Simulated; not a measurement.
# Gradients in Th3Sb4 at several cell volumes

Reference cell: a COD entry, its atoms then relaxed with r2SCAN in this cell.

Space group I-43d (No. 220); a = 9.3720 Å.

| site | Wyckoff | site symmetry | x | y | z |
| --- | --- | --- | --- | --- | --- |
| Th | 12a | -4.. | 0.3750 | 0.0000 | 0.2500 |
| Sb | 16c | .3. | 0.0794 | 0.0794 | 0.0794 |

One atom of each set is listed; the run and its k-mesh use a cell of 14 atoms with edges of 8.12, 8.12, 8.12 Å.

Computed with an electronic-structure code: DFT, r2SCAN, plane waves and PAW, scalar-relativistic, 500 eV cutoff, Γ-centred 4×4×4 k-points, Fermi–Dirac smearing 0.02 eV.

The cell is scaled uniformly, and the ions keep their fractional positions. The k-mesh differs between the runs (5×5×5 at 0.95, 4×4×4 at 0.97, 4×4×4 at 1.00, 4×4×4 at 1.02), which moves gradients too.

```csv
V/V₀,Th V_zz (η),Sb V_zz (η)
0.95,1.58 (0.00),-3.71 (0.00)
0.97,1.70 (0.00),-3.47 (0.00)
1.00,?,?
1.02,1.88 (0.00),-2.95 (0.00)
```

Q: Fill in the row for V/V₀ = 1.00 (V_zz in 10²¹ V/m²).

A: Th: 1.81 (0.00), Sb: -3.15 (0.00). Worked for Sb: a power law through the other 3 rows, |V_zz| = 3.14 × (V/V₀)^-3.21, gives 3.14 at V/V₀ = 1.00, against 3.15 from the run (-0.1 %). Logarithmic slopes d ln|V_zz|/d ln V over the series: Th 2.4, Sb -3.2. Point charges on a uniformly scaled lattice would give −1; charge that moves in the bonds makes the difference.

Spin–orbit coupling is left out, which shifts gradients on Th by tens of per cent. With these PAW files V_zz is typically within 2 to 3 % of all-electron values, but misses above 10 % occur on Sb. With a gap of 0.2 eV on this mesh, the gradients can still move by some per cent as the k-mesh gets denser.

Cost: 4 timed runs behind this (inputs of 14 atoms) took 90 s to 4.4 min of wall time each, on one thread of Arm Neoverse V2. Launch command: `dft run input.yaml --threads 1 --pin off --max-ram 3072MiB --backend cpu --events-out ev --progress --plain --runs-dir out`. The hosts were shared, and the program was a development build.
